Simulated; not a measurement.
What strain does to ScCuO2 (R-3m)

A 4-atom cell of ScCuO2 started from a crystallographic database, relaxed with r2SCAN in a PAW code. Space group R-3m (No. 166), trigonal; a = 3.216 Å, c = 17.031 Å in the conventional setting, 12.71 Å³ an atom. Around Sc lie 6 O at 2.12 Å; around Cu lie 2 O at 1.82 Å; around O lie 1 Cu at 1.82 Å and 3 Sc at 2.12 Å.

The axes x, y and z are those of this cell:
```
CELL_PARAMETERS angstrom
1.60793 0.92834 5.67687
-1.60793 0.92834 5.67687
0.00000 -1.85668 5.67687
ATOMIC_POSITIONS crystal
Sc 0.50000 0.50000 0.50000
Cu 0.00000 0.00000 0.00000
O 0.10696 0.10696 0.10696
O 0.89304 0.89304 0.89304
```

Unstrained: With PBE the gap is 2.226 eV and direct, at L. The r2SCAN gap is direct at L: 2.466 eV. With HSE06 the valence top lies at k = (1/6, -1/2, -1/6) and the conduction bottom at L, 3.597 eV higher; the smallest vertical gap, at L, is 3.652 eV. Meshes: PBE 10×10×10, r2SCAN 10×10×10, HSE06 6×6×6. Strains are changes of length per length. After each strain the atoms were relaxed again with r2SCAN within the symmetry that the strain leaves, so tilts or polar shifts that break it weren't tested; points keep the names that they have in the unstrained zone. The values are computed, spin-unpolarised, and not measurements.

Changes of the least gap in eV (an overlap counts as a negative gap):
```tsv
strain	volume change (%)	space group	PBE	r2SCAN	HSE06	energy rise, r2SCAN (meV/atom)
biaxial +5.45 % in x and y, z held	+11.2	R-3m	-0.001	-0.017	–	62.4
uniaxial +5.19 % along x	+5.2	C2/m	-0.089	-0.101	–	21.8
isotropic +1.69 % on every length	+5.2	R-3m	+0.008	+0.007	–	15.1
uniaxial -2.05 % along z	-2.0	R-3m	+0.017	+0.015	–	6.8
```

Biaxial +5.45 % in x and y, z held. r2SCAN: the gap goes from 2.466 to 2.449 eV (-0.017 eV); least and direct gap lie within 0.04 eV, so its kind isn't settled. Stress change with r2SCAN, compression positive: xx -12.89, yy -12.89, zz -8.89 GPa.

Uniaxial +5.19 % along x, other directions held. r2SCAN: the gap goes from 2.466 to 2.365 eV (-0.101 eV); it turns from direct (L) to indirect (L → L [(1/2, 0, 0)]); the L points, equivalent before, split by 129 meV, and the valence top lies at those like (0, 0, 1/2); the L points, equivalent before, split by 71 meV, and the conduction bottom lies at those like (1/2, 0, 0). Stress change with r2SCAN, compression positive: xx -10.08, yy -3.37, zz -4.71, yz +0.05 GPa.

Isotropic +1.69 % on every length. r2SCAN: the gap goes from 2.466 to 2.473 eV (+0.007 eV). Stress change with r2SCAN, compression positive: xx -6.07, yy -6.07, zz -9.09 GPa. For r2SCAN, dE_g/d ln V = 0.1 eV over this step.

Uniaxial -2.05 % along z, other directions held. r2SCAN: the gap goes from 2.466 to 2.481 eV (+0.015 eV). Stress change with r2SCAN, compression positive: xx +2.38, yy +2.38, zz +8.49 GPa.

Where an edge lies off the special points, it is a point of the mesh or the k point where a search put PBE's edge or least direct gap, reused for the other functionals, whose own edges may lie a little apart.

Coordinates of k points refer to the reciprocal vectors of the primitive cell of the runs.

Wall-clock times with 4 atoms in the input: PBE single point (5 runs), 2.3 to 5.3 s each; r2SCAN single point (5 runs), 6.8 to 17 s each; HSE06 single point, 80 s. They ran on 4 threads of Arm Neoverse V2. Launch command: `dft run input.yaml --threads 4 --pin off --max-ram 4608MiB --backend cpu --events-out ev --progress --plain --runs-dir out`. The times give a sense of scale, and aren't a controlled comparison. The hosts were shared with other jobs. The program was a development build.
